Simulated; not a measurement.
ZnPt: a vibration from a frozen displacement

Computed with an electronic-structure code, DFT PBEsol, scalar-relativistic, plane waves, PAW. Cutoff 420 eV, Γ-centred 16×16×14 k-points, Gaussian smearing of 0.15 eV. Spin–orbit coupling is left out, which matters for the heavy elements here. No spin polarisation. Energies are free energies at this smearing, counted from the undisturbed cell; pressure is positive in compression.

Reference structure (as given, not relaxed at this level; it stands at -5.9 GPa, and it needn't be the usual structure):

```
Zn Pt
1.0
     2.86400    0.00000    0.00000
     0.00000    2.86400    0.00000
     0.00000    0.00000    3.51000
Zn Pt
1 1
Direct
  0.50000 0.50000 0.50000
  0.00000 0.00000 0.00000
```

Every Pt atom is moved by x along the Cartesian unit vector (0.707, 0.707, 0.000); the cell and all other atoms stay fixed. The cell's volume is 28.79 Å³; the moved atoms weigh 195.084 u together and the others 65.380 u.

```
  x (Å)  ΔE (meV/cell) total force on the moved atoms along the move (eV/Å) pressure (GPa)
-0.1000          19.62                                                0.3963         -5.3005
-0.0500           4.87                                                0.1953         -5.7151
 0.0000           0.00                                                0.0000         -5.8528
 0.0250           1.22                                               -0.0973         -5.8184
 0.0750          10.99                                               -0.2947         -5.5426
```

**Question.** What frequency belongs to this motion?

**Answer.** The force constant is k = −dF/dx = 3.897 eV/Å², from the parabola through x = -0.0500, 0 and 0.0250. In every cell the moved atoms swing against the rest, so the mass is μ = m₁m₂/(m₁ + m₂) = 48.969 u, and ν̃ = 521.5 cm⁻¹ × √(|k|/μ) = 147 cm⁻¹, at this cell's pressure of -5.9 GPa. To first order in x, and within 1 %, the force on every atom lies along the move and, within each of the two groups, in proportion to the atom's mass, so this is itself a mode at the zone centre of this cell.

**Question.** How far does the harmonic law reach?

**Answer.** At x = -0.100 Å, kx²/2 = 19.48 meV against the computed 19.62 meV (+0.7 %): the well is still close to harmonic there.

In a metal these slopes depend on the k mesh and the smearing.

Time and hardware: 5 of the runs behind this (PBEsol single point; inputs of 2 atoms) needed 10 to 26 s of wall time each (median 26 s), on one thread of Arm Neoverse V2 (where recorded). Some hosts were shared, so the times are rough. The program was a development build.
